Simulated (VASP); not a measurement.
LaSb:

```
CELL_PARAMETERS angstrom
0.00000 3.28138 3.28138
3.28138 0.00000 3.28138
3.28138 3.28138 0.00000
ATOMIC_POSITIONS crystal
La 0.00000 0.00000 0.00000
Sb 0.50000 0.50000 0.50000
```

Program: VASP 6.6.1. Alike in all runs: task single point; potentials or basis VASP PAW PBE potentials, release 64 (La, Sb); no spin polarisation; k mesh 4 × 4 × 4; cutoff (eV) 520; smearing fermi-dirac 0.02 eV; the mesh is coarse, so values aren't converged. Hardware: 1 thread of AMD EPYC 9R45 (Zen 5), with other jobs on the host.

Task: Order these runs on this cell by their wall time, lowest first.
A. level PBE; cell basis.ecutwfc = 600
B. level HSE06; cell as given; exchange at q = 0 truncated; grid for exact exchange (PRECFOCK) Normal; screening parameter 0.2079 1/A
C. level PBE; cell as given

Result: C (8.8 s), A (21 s), B (390 s).

Caveats: all runs use coarse meshes.
